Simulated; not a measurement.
The system is LaSi3Ru.

```
La Ru Si
1.0
    -2.13273    2.13273    4.98223
     2.13273   -2.13273    4.98223
     2.13273    2.13273   -4.98223
La Ru Si
1 1 3
Direct
  0.99929 0.99929 0.00000
  0.65565 0.65565 0.00000
  0.76066 0.26066 0.50000
  0.26066 0.76066 0.50000
  0.41773 0.41773 0.00000
```

The cell is a database's computed one.

- Program: an electronic-structure code
- Task: single point
- Functional: PBE
- Potentials or basis: built-in PAW
- Cutoff: 420 eV (not typed: the program's choice for these potentials)
- k mesh: 9 × 9 × 9
- Occupations: fermi-dirac, width 0.05 eV
- Spin: no spin polarisation

On this cell: pressure 0.9 GPa; largest force 0.070 eV/Å; band gap on the k mesh none (metal or under the smearing width).

The same run follows on a disturbed copy (atoms moved at random, drawn with an rms of 0.05 Å):

```xyz
5
Lattice="-2.1327 2.1327 4.9822 2.1327 -2.1327 4.9822 2.1327 2.1327 -4.9822" Properties=species:S:1:pos:R:3 pbc="T T T"
La   -0.0091    0.0296    9.9752
Ru    0.0075    0.0407    6.4888
Si    0.0055    2.1078    2.6015
Si    2.1303    0.0385    2.6135
Si    0.0381   -0.0244    4.2116
```

What does the disturbed cell give?

The energy (extrapolated to zero smearing) moves by +13.5 meV/atom; pressure 1.0 GPa; largest force 1.281 eV/Å; band gap on the k mesh none (metal or under the smearing width).

Forces in eV/Å, atoms in the order of the input:
```
La   0.229 -0.186 -0.132
Ru  -0.030 -0.123  1.274
Si  -0.008  0.115 -0.049
Si   0.041 -0.059 -0.148
Si  -0.232  0.254 -0.945
```

Stress tensor (GPa, compression positive):
```
 0.38 -0.07  0.06
-0.07  0.27  0.26
 0.06  0.26  2.44
```

Timing: of two timed runs behind this (PBE single point; inputs of 5 atoms), the shorter needed 14 s of wall time and the longer 48 s, on 2 threads of Arm Neoverse V1. Launch command: `dft run input.yaml --threads 2 --pin off --max-ram 5120MiB --backend cpu --events-out ev --progress --plain --runs-dir out`. The hosts were shared, so the times are rough. The program was a development build.
